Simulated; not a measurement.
Runs of the program on CdSnAs2. Symmetry: I-42d, No. 122, tetragonal system. The conventional cell has a = 6.146 Å, b = 6.146 Å, c = 12.042 Å, α = 90.00°, β = 90.00°, γ = 90.00°. Sn (site symmetry -4) has 4 As at 2.63 Å as nearest neighbours. Around Cd (site symmetry -4) lie 4 As at 2.66 Å. As (site symmetry 2) has 2 Sn at 2.63 Å and 2 Cd at 2.66 Å as nearest neighbours. The cell is a database's computed one.

| task | level | cell | k mesh | cutoff (eV) | points for each segment of the path | gap on the mesh (eV) | pressure (GPa) | relaxed volume (Å³/atom) | largest force (eV/Å) |
| --- | --- | --- | --- | --- | --- | --- | --- | --- | --- |
| band structure | LDA | as given | 6 × 6 × 6 | 420 | 10 | 0.12 | -2.5 | - | 0.19 |
| single point | PBE0 | as given | 4 × 4 × 4 | 420 | - | 0.73 | - | - | 0.08 |
| relaxation of cell and atoms | r2SCAN | relaxed | 6 × 6 × 6 | 500 | - | none | 0.0 | 28.37 | - |
| relaxation of cell and atoms | LDA | relaxed | 6 × 6 × 6 | 420 | - | none | 0.0 | 27.09 | - |
| band structure | PBEsol | as given | 6 × 6 × 6 | 420 | 10 | 0.12 | -0.8 | - | 0.15 |
| band structure | HSE06 | as given | 4 × 4 × 4 | 420 | 4 | (a) | - | - | 0.07 |
| relaxation of cell and atoms | PBEsol | relaxed | 6 × 6 × 6 | 420 | - | (b) | 0.0 | 27.95 | - |
| band structure | r2SCAN | as given | 6 × 6 × 6 | 500 | 10 | none | -0.1 | - | - |

Alike in all rows: potentials or basis built-in PAW; no spin polarisation; smearing fermi-dirac 0.05 eV.

Question: Estimate the missing entries.

Answer: (a) 0.20; (b) 0.11.

Caveats: the PAW data sets come from PBE, with cores solved anew for the run's functional, which leaves a small shift of forces and pressure; spin-orbit coupling is left out, which moves the levels of the heavy elements (some runs); the plane-wave basis is chosen anew once the cell has moved, so the energies of steps on either side of that aren't comparable (some runs); the k mesh misses the band edges, so the gap on the mesh is wider than the one along the path (some runs).

A k mesh can miss the band edges, and the runs leave out spin-orbit coupling on As, Cd, Sn.

A gap of «none» marks a metal or a gap under the smearing width.

Not every run made on this cell is shown here.

Cost: 8 timed runs behind this (inputs of 8 atoms) took 40 s to 6.1 min of wall time each (median 75 s), on 2 to 4 threads of various AMD EPYC, Arm Neoverse and Intel Xeon processors, plus one NVIDIA H100 GPU for 2 of the runs. Among them: PBEsol cell relaxation, 40 s on 4 threads; PBEsol band structure, 43 s on 4 threads; LDA band structure, 74 s on 4 threads; PBE0 single point, 76 s on one NVIDIA H100 GPU, with 2 threads; r2SCAN cell relaxation, 90 s on 4 threads; HSE06 band structure, 6.1 min on one NVIDIA H100 GPU, with 2 threads. This isn't a like-for-like benchmark. The hosts were shared, so the times are rough. The program was a development build.
